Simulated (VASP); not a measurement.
# BaO: 2 changes to a working input (G0W0 on PBE)

BaO, Fm-3m (no. 225), 2 atoms in the cell. PBE, GW; PAW potentials Ba_sv_GW, O_GW (PBE set).

This input works:

INCAR.step1:
```
PREC = Accurate ; ENCUT = 500
ISMEAR = 0 ; SIGMA = 0.05
LASPH = True ; LREAL = False
GGA = PE ; ALGO = Normal
EDIFF = 1E-8 ; NELM = 150
LWAVE = True ; LCHARG = False
KPAR = 4
```

INCAR.step2, as INCAR.step1 but for:
```
- ALGO = Normal
- NELM = 150
+ ALGO = Exact
+ NELM = 1
+ ISTART = 1
+ NBANDS = 148
+ LOPTICS = True
```

INCAR.step3:
```
PREC = Accurate ; ENCUT = 500
ISMEAR = 0 ; SIGMA = 0.05
LASPH = True ; LREAL = False
GGA = PE ; ALGO = EVGW0
NBANDS = 148 ; NBANDSGW = 12
ENCUTGW = 100 ; NOMEGA = 48
PRECFOCK = Normal ; ISTART = 1
LWAVE = False ; LCHARG = False
NELMGW = 1 ; KPAR = 4
```

KPOINTS:
```
k-points
0
Gamma
  3 3 3
```

POSCAR:
```
BaO
1.0
    0.0000000000      2.7500000000      2.7500000000
    2.7500000000      0.0000000000      2.7500000000
    2.7500000000      2.7500000000      0.0000000000
Ba O
1 1
Direct
    0.0000000000      0.0000000000      0.0000000000
    0.5000000000      0.5000000000      0.5000000000
```

Commands (each step's output is kept before the next begins):
```
cat potpaw_PBE.64/Ba_sv_GW/POTCAR potpaw_PBE.64/O_GW/POTCAR > POTCAR
cp INCAR.step1 INCAR
mpirun -np 4 vasp_std > vasp.out
cp INCAR.step2 INCAR
mpirun -np 4 vasp_std > vasp.out
cp INCAR.step3 INCAR
mpirun -np 4 vasp_std > vasp.out
```

Change A:

```
(step 2)
- LOPTICS = True
```

Change B:

```
(step 2)
- LWAVE = True
+ LWAVE = False
```

How does each of the changed runs end?

## Answer

- A: The run ends normally, but its results are wrong: correction of the gap between the band edges on the mesh 3.732 in place of 1.047 eV; quasiparticle gap at the zone centre 7.860 in place of 5.201 eV. No long-wave limit (WAVEDER missing).
- B: The run ends normally, but its results are wrong: correction of the gap between the band edges on the mesh 1.227 in place of 1.047 eV; quasiparticle gap at the zone centre 5.323 in place of 5.201 eV. Empty states never written.

LOPTICS writes the orbitals' derivatives to WAVEDER, and the screening at long wavelengths is built from them.
The GW step needs the empty states of the step before, which LWAVE = False keeps from being written.

The working inputs serve as the yardstick here. Their own meshes and cutoffs needn't be converged.

Timing: 4 timed runs behind this (inputs of 2 atoms) needed 24 s to 2.9 h of wall time each, on 4 MPI ranks of Intel Xeon Platinum 8559C (Emerald Rapids). For example: PBE relaxation, 2.9 h. The hosts were shared with other jobs.
